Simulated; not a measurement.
The system is HfCo.

```
CELL_PARAMETERS angstrom
1.58300 -4.69880 0.00000
1.58300 4.69880 0.00000
0.00000 0.00000 4.18000
ATOMIC_POSITIONS crystal
Hf 0.14052 0.85948 0.25000
Hf 0.85948 0.14052 0.75000
Co 0.41517 0.58483 0.25000
Co 0.58483 0.41517 0.75000
```

The cell comes from a database or a generator and needn't be the stable form of this composition.

Base run:

* Program: an electronic-structure code
* Functional: LDA
* Potentials or basis: built-in PAW
* Cutoff: 420 eV
* Density cutoff: 1680 eV
* k mesh: 7 × 7 × 5
* Occupations: fermi-dirac, width 0.05 eV
* Spin: collinear spin, antiferromagnetic start
* Starting moments: [0.0, 0.0, 2.0, -2.0] μB
* Hubbard terms: Co d U = 5 eV, Hf d U = 5 eV

Its results: band gap on the k mesh none (metal or under the smearing width); pressure 4.3 GPa; net moment 0.00 μB per cell; site moments Hf +0.09, -0.09; Co +1.00, -1.00 μB; largest force 0.212 eV/Å.

The run is repeated on the same cell with these changes: hubbard terms from Co d U = 5 eV, Hf d U = 5 eV to Co d U = 3 eV, Hf d U = 3 eV. What comes out?

Band gap on the k mesh none (metal or under the smearing width); pressure -3.3 GPa; net moment 0.00 μB per cell; site moments Hf +0.04, -0.04; Co +0.61, -0.61 μB; largest force 0.079 eV/Å.

Caveats: the magnetic or orbital state may not be the lowest; the PAW data sets come from PBE, with cores solved anew for the run's functional, which leaves a small shift of forces and pressure; the U is typed as a test and isn't derived for this compound.

Not every run made on this cell is shown here.

Timing: of two timed runs behind this (LDA+U single point; inputs of 4 atoms), the shorter took 2.8 min of wall time and the longer 4.4 min, on 2 threads of Arm Neoverse V1. Launch command: `dft run input.yaml --threads 2 --pin off --max-ram 5632MiB --backend cpu --events-out ev --progress --plain --runs-dir out`. The hosts were shared with other jobs. The program was a development build.
